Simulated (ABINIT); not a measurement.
# NbRu (P4/mmm) in ABINIT: reference runs

Reference runs on NbRu: the cell as given and a disturbed copy.

Program: ABINIT 10.8.3 (patched build). These are calculated values, not measurements. Logs are shortened: lines on timing, memory, paths and dates and some standing lists are left out, and cuts for length are marked. The log counts tension as positive stress, the text compression.

## Step 1: Starting point

Symmetry: P4/mmm, No. 123, tetragonal system. Conventional cell: a = 3.000 Å, b = 3.000 Å, c = 3.380 Å, α = 90.00°, β = 90.00°, γ = 90.00°. Ru (site symmetry 4/mmm) has 8 Nb at 2.71 Å and 4 Ru at 3.00 Å as nearest neighbours. Nb (site symmetry 4/mmm) is surrounded by 8 Ru at 2.71 Å and 4 Nb at 3.00 Å.

## Step 2: Single point, PBE

run.abi reads:

```
# Pseudopotentials
pp_dirpath "./"
pseudos "Ru.GGA_PBE-JTH.xml, Nb.GGA_PBE-JTH.xml"

# Structure
structure "poscar:POSCAR"
natom 2

# Plane-wave basis
ecut 16.0
pawecutdg 32.0

# k points
kptopt 1
ngkpt 9 9 8
nshiftk 1
shiftk 0.0 0.0 0.0

# Exchange and correlation
ixc 11

# Bands and occupations
nband 19
occopt 3
tsmear 0.00183747

# SCF cycle
nstep 100
tolvrs 1.0e-9

# Output
iomode 3
prtwf 0
prteig 0
prtebands 0
enunit 2
prtden 1
prtvha 1
prtvclmb 1
prtpot 1
```

POSCAR reads:

```
NbRu
1.0
    3.0000000000      0.0000000000      0.0000000000
    0.0000000000      3.0000000000      0.0000000000
    0.0000000000      0.0000000000      3.3800000000
Ru Nb
1 1
Direct
    0.5000000000      0.5000000000      0.5000000000  Ru
    0.0000000000      0.0000000000      0.0000000000  Nb
```

Potentials or basis: JTH PAW PBE v2.0.

Launch:

```sh
$ abinit run.abi > log 2>&1
```

run.abo:

```text
.Version 10.8.3 of ABINIT
 Symmetries : space group P4/m m m (#123); Bravais tP (primitive tetrag.)
================================================================================
 Values of the parameters that define the memory need of the present run
     intxc =       0    ionmov =       0      iscf =      17    lmnmax =      18
     lnmax =       6     mgfft =      24  mpssoang =       3    mqgrid =    3001
     natom =       2  nloc_mem =       2    nspden =       1   nspinor =       1
    nsppol =       1      nsym =      16    n1xccc =       1    ntypat =       2
    occopt =       3   xclevel =       2
       mpw =         637          nfft =       13824          nkpt =          75
 PAW method is used; the additional fine FFT grid is defined by:
   mgfftf=        36    nfftf =     32400
================================================================================
================================================================================

--------------------------------------------------------------------------------
------------- Echo of variables that govern the present computation ------------
--------------------------------------------------------------------------------
 -outvars: echo values of preprocessed input variables --------
            acell      1.0000000000E+00  1.0000000000E+00  1.0000000000E+00 Bohr
              amu      1.01070000E+02  9.29063800E+01
             ecut      1.60000000E+01 Hartree
           enunit           2
                       outvar_i_n : Printing only first  50 k-points.
              ixc          11
                       outvar_i_n : Printing only first  50 k-points.
         kptrlatt        9    0    0      0    9    0      0    0    8
          kptrlen      5.10226054E+01
            natom           2
            nband          19
            ngfft          24      24      24
          ngfftdg          30      30      36
             nkpt          75
            nstep         100
             nsym          16
           ntypat           2
                       prtocc : prtvol=0, do not print more k-points.
           occopt           3
        pawecutdg      3.20000000E+01 Hartree
         pawxcdev           0
        prtebands           0
           prteig           0
           prtpot           1
         prtvclmb           1
           prtvha           1
            prtwf           0
            rprim      5.6691783777E+00  0.0000000000E+00  0.0000000000E+00
                       0.0000000000E+00  5.6691783777E+00  0.0000000000E+00
                       0.0000000000E+00  0.0000000000E+00  6.3872743056E+00
          spgroup         123
           tolvrs      1.00000000E-09
           tsmear      1.83747000E-03 Hartree
            typat      1  2
           useylm           1
                       outvars : Printing only first  50 k-points.
           xangst      1.5000000000E+00  1.5000000000E+00  1.6900000000E+00
                       0.0000000000E+00  0.0000000000E+00  0.0000000000E+00
            xcart      2.8345891889E+00  2.8345891889E+00  3.1936371528E+00
                       0.0000000000E+00  0.0000000000E+00  0.0000000000E+00
             xred      5.0000000000E-01  5.0000000000E-01  5.0000000000E-01
                       0.0000000000E+00  0.0000000000E+00  0.0000000000E+00
            znucl       44.00000   41.00000

================================================================================

 chkinp: Checking input parameters for consistency.

================================================================================
== DATASET  1 ==================================================================

--- !DatasetInfo
iteration_state: {dtset: 1, }
dimensions: {natom: 2, nkpt: 75, mband: 19, nsppol: 1, nspinor: 1, nspden: 1, mpw: 637, }
cutoff_energies: {ecut:  16.0, pawecutdg:  32.0, }
electrons: {nelect:   2.90000000E+01, charge:   0.00000000E+00, occopt:   3.00000000E+00, tsmear:   1.83747000E-03, }
meta: {optdriver: 0, ionmov: 0, optcell: 0, iscf: 17, paral_kgb: 0, }
...

 Exchange-correlation functional for the present dataset will be:
  GGA: Perdew-Burke-Ernzerhof functional - ixc=11
  J.P.Perdew, K.Burke, M.Ernzerhof, PRL 77, 3865 (1996)

 Real(R)+Recip(G) space primitive vectors, cartesian coordinates (Bohr,Bohr^-1):
 R(1)=  5.6691784  0.0000000  0.0000000  G(1)=  0.1763924  0.0000000  0.0000000
 R(2)=  0.0000000  5.6691784  0.0000000  G(2)=  0.0000000  0.1763924  0.0000000
 R(3)=  0.0000000  0.0000000  6.3872743  G(3)=  0.0000000  0.0000000  0.1565613
 Unit cell volume ucvol=  2.0528434E+02 bohr^3
 Angles (23,13,12)=  9.00000000E+01  9.00000000E+01  9.00000000E+01 degrees

 Coarse grid specifications (used for wave-functions):

 getcut: wavevector=  0.0000  0.0000  0.0000  ngfft=  24  24  24
         ecut(hartree)=     16.000   => boxcut(ratio)=   2.08675

 Fine grid specifications (used for densities):

 getcut: wavevector=  0.0000  0.0000  0.0000  ngfft=  30  30  36
         ecut(hartree)=     32.000   => boxcut(ratio)=   2.07807

--- Pseudopotential description ------------------------------------------------
- pspini: atom type   1  psp file is ./Ru.GGA_PBE-JTH.xml
 Pseudopotential format is: paw10
 basis_size (lnmax)=  6 (lmn_size= 18), orbitals=   0   0   1   1   2   2
 Spheres core radius: rc_sph= 2.21046734
 Shapefunction is SIN type: shapef(r)=[sin(pi*r/rshp)/(pi*r/rshp)]**2
 Radius for shape functions =  2.00219127
 Compensation charge density is not taken into account in XC energy/potential

- pspini: atom type   2  psp file is ./Nb.GGA_PBE-JTH.xml
 Pseudopotential format is: paw10
 basis_size (lnmax)=  6 (lmn_size= 18), orbitals=   0   0   1   1   2   2
 Spheres core radius: rc_sph= 2.22094190
 Shapefunction is BESSEL type: shapef(r,l)=aa(1,l)*jl(q(1,l)*r)+aa(2,l)*jl(q(2,l)*r)
 Radius for shape functions =  1.90969629
 Compensation charge density is not taken into account in XC energy/potential

   1.38674105E+03                                ecore*ucvol(ha*bohr**3)
--------------------------------------------------------------------------------

[... 7 lines left out ...]

     iter   Etot(hartree)      deltaE(h)  residm     nres2
 ETOT  1  -152.36893078594    -1.524E+02 3.644E+00 5.913E+00
 ETOT  2  -153.25288450327    -8.840E-01 7.648E-02 3.119E+00
 ETOT  3  -153.24628232077     6.602E-03 6.322E-02 5.053E+00
 ETOT  4  -153.23520815681     1.107E-02 9.635E-03 2.935E-01
 ETOT  5  -153.23582290684    -6.148E-04 3.429E-03 1.763E-01
 ETOT  6  -153.23539636367     4.265E-04 1.389E-03 3.281E-03
 ETOT  7  -153.23540782028    -1.146E-05 5.522E-03 4.095E-04
 ETOT  8  -153.23540750126     3.190E-07 2.843E-04 2.431E-05
 ETOT  9  -153.23540745139     4.987E-08 1.231E-03 1.895E-06
 ETOT 10  -153.23540744751     3.882E-09 1.587E-04 1.153E-07
 ETOT 11  -153.23540744737     1.375E-10 5.056E-04 6.512E-08
 ETOT 12  -153.23540744722     1.551E-10 1.000E-04 5.457E-10

 At SCF step   12       nres2   =  5.46E-10 < tolvrs=  1.00E-09 =>converged.

 Cartesian components of stress tensor (hartree/bohr^3)
  sigma(1 1)= -4.49400448E-04  sigma(3 2)=  0.00000000E+00
  sigma(2 2)= -4.49400448E-04  sigma(3 1)=  0.00000000E+00
  sigma(3 3)= -3.74829008E-04  sigma(2 1)=  0.00000000E+00

--- !ResultsGS
iteration_state: {dtset: 1, }
comment   : Summary of ground state results
lattice_vectors:
- [  5.6691784,   0.0000000,   0.0000000, ]
- [  0.0000000,   5.6691784,   0.0000000, ]
- [  0.0000000,   0.0000000,   6.3872743, ]
lattice_lengths: [   5.66918,    5.66918,    6.38727, ]
lattice_angles: [ 90.000,  90.000,  90.000, ] # degrees, (23, 13, 12)
lattice_volume:   2.0528434E+02
convergence: {deltae:  1.551E-10, res2:  5.457E-10, residm:  1.000E-04, diffor: null, }
etotal    :  -1.53235407E+02
entropy   :   0.00000000E+00
fermie    :   5.65313936E-01
cartesian_stress_tensor: # hartree/bohr^3
- [ -4.49400448E-04,   0.00000000E+00,   0.00000000E+00, ]
- [  0.00000000E+00,  -4.49400448E-04,   0.00000000E+00, ]
- [  0.00000000E+00,   0.00000000E+00,  -3.74829008E-04, ]
pressure_GPa:   1.2490E+01
xred      :
- [  5.0000E-01,   5.0000E-01,   5.0000E-01, Ru]
- [  0.0000E+00,   0.0000E+00,   0.0000E+00, Nb]
cartesian_forces: # hartree/bohr
- [ -0.00000000E+00,  -0.00000000E+00,  -0.00000000E+00, ]
[... 5 lines left out ...]
 ------------------------------------------------
 Atom  Sphere_radius  Integrated_density
    1        2.21047         13.78484656
    2        2.22094         10.16963309

================================================================================

 ----iterations are completed or convergence reached----

 Mean square residual over all n,k,spin=   48.282E-08; max=  10.002E-05
 reduced coordinates (array xred) for    2 atoms
       0.500000000000      0.500000000000      0.500000000000
       0.000000000000      0.000000000000      0.000000000000
 rms dE/dt=  0.0000E+00; max dE/dt=  0.0000E+00; dE/dt below (all hartree)
    1       0.000000000000      0.000000000000      0.000000000000
    2       0.000000000000      0.000000000000      0.000000000000

 cartesian coordinates (angstrom) at end:
    1      1.50000000000000     1.50000000000000     1.69000000000000
    2      0.00000000000000     0.00000000000000     0.00000000000000

 cartesian forces (hartree/bohr) at end:
[... 6 lines left out ...]
    2     -0.00000000000000    -0.00000000000000    -0.00000000000000
 frms,max,avg= 0.0000000E+00 0.0000000E+00   0.000E+00  0.000E+00  0.000E+00 e/A
 length scales=  1.000000000000  1.000000000000  1.000000000000 bohr
              =  0.529177210544  0.529177210544  0.529177210544 angstroms
 Fermi (or HOMO) energy (hartree) =   0.56531   Average Vxc (hartree)=  -0.47780
 Eigenvalues (hartree) for nkpt=  75  k points:
 kpt#   1, nband= 19, wtk=  0.00154, kpt=  0.0000  0.0000  0.0000 (reduced coord)
  -2.11302   -1.46713   -1.01245   -1.00821   -1.00821   -0.58383   -0.57661   -0.57661
   0.28973    0.34676    0.35675    0.47774    0.47774    0.51531    0.57417    0.62812
   0.70563    0.71270    0.71270
      occupation numbers for kpt#   1
   2.00000    2.00000    2.00000    2.00000    2.00000    2.00000    2.00000    2.00000
   2.00000    2.00000    2.00000    2.00000    2.00000    2.00000    0.01600    0.00000
   0.00000    0.00000    0.00000
 prteigrs : prtvol=0 or 1, do not print more k-points.

 Fermi (or HOMO) energy (eV) =  15.38298   Average Vxc (eV)= -13.00155
 Eigenvalues (   eV  ) for nkpt=  75  k points:
 kpt#   1, nband= 19, wtk=  0.00154, kpt=  0.0000  0.0000  0.0000 (reduced coord)
 -57.49824  -39.92275  -27.55019  -27.43487  -27.43487  -15.88684  -15.69033  -15.69033
   7.88400    9.43587    9.70764   13.00001   13.00001   14.02242   15.62398   17.09202
  19.20124   19.39346   19.39346
 prteigrs : prtvol=0 or 1, do not print more k-points.

--- !EnergyTerms
iteration_state     : {dtset: 1, }
comment             : Components of total free energy in Hartree
kinetic             :  2.48450543019470E+01
hartree             :  2.35244183856939E+01
xc                  : -1.05632559368394E+01
Ewald energy        : -1.30456459838525E+02
psp_core            :  6.75522096278195E+00
local_psp           : -8.83564431720575E+01
PAW spherical_terms :  2.10169944153473E+01
internal            : -1.53234470881651E+02
'-kT*entropy'       : -9.29548929546307E-04
total_energy        : -1.53235400430581E+02
total_energy_eV     : -4.16974766767410E+03
...

--- !EnergyTermsDC
iteration_state     : {dtset: 1, }
comment             : '"Double-counting" decomposition of free energy'
band_energy         : -1.09057135679540E+01
Ewald energy        : -1.30456459838525E+02
psp_core            :  6.75522096278195E+00
xc_dc               : -2.11437875800319E+01
PAW spherical_terms :  2.51626212544076E+00
internal            : -1.53234477898288E+02
'-kT*entropy'       : -9.29548929546307E-04
total_energy_dc     : -1.53235407447217E+02
total_energy_dc_eV  : -4.16974785860650E+03
...

--- !EnergyTermsWithPAWCore
iteration_state     : {dtset: 1, }
comment             : 'Components of total free energy, including PAW core contributions'
Total energy        : -8.35108763790114E+03
Total energy DC     : -8.35108764491777E+03
Total energy (eV)   : -2.27244671288965E+05
Total energy DC (eV): -2.27244671479897E+05
...

 Cartesian components of stress tensor (hartree/bohr^3)
  sigma(1 1)= -4.49400448E-04  sigma(3 2)=  0.00000000E+00
  sigma(2 2)= -4.49400448E-04  sigma(3 1)=  0.00000000E+00
  sigma(3 3)= -3.74829008E-04  sigma(2 1)=  0.00000000E+00

-Cartesian components of stress tensor (GPa)         [Pressure=  1.2490E+01 GPa]
- sigma(1 1)= -1.32218177E+01  sigma(3 2)=  0.00000000E+00
- sigma(2 2)= -1.32218177E+01  sigma(3 1)=  0.00000000E+00
- sigma(3 3)= -1.10278501E+01  sigma(2 1)=  0.00000000E+00

== END DATASET(S) ==============================================================
================================================================================

 -outvars: echo values of variables after computation  --------
            acell      1.0000000000E+00  1.0000000000E+00  1.0000000000E+00 Bohr
           etotal     -1.5323540745E+02
            fcart     -0.0000000000E+00 -0.0000000000E+00 -0.0000000000E+00
                      -0.0000000000E+00 -0.0000000000E+00 -0.0000000000E+00
            rprim      5.6691783777E+00  0.0000000000E+00  0.0000000000E+00
                       0.0000000000E+00  5.6691783777E+00  0.0000000000E+00
                       0.0000000000E+00  0.0000000000E+00  6.3872743056E+00
           strten     -4.4940044833E-04 -4.4940044833E-04 -3.7482900797E-04
                       0.0000000000E+00  0.0000000000E+00  0.0000000000E+00
           xangst      1.5000000000E+00  1.5000000000E+00  1.6900000000E+00
                       0.0000000000E+00  0.0000000000E+00  0.0000000000E+00
             xred      5.0000000000E-01  5.0000000000E-01  5.0000000000E-01
                       0.0000000000E+00  0.0000000000E+00  0.0000000000E+00
 Calculation completed.
```

Run time: 50 s. Hardware: 1 thread of Arm Neoverse N1, shared host; peak memory 0.12 GiB.

Results:

```yaml
Free_energy: -4169.7479 eV
Pressure: 12.5 GPa
Band_gap_on_the_k_mesh: none (metal or under the smearing width)
Valence_electrons_inside_the_program's_atomic_spheres: Ru 13.78; Nb 10.17
```

(Continued in part 2 of 2.)
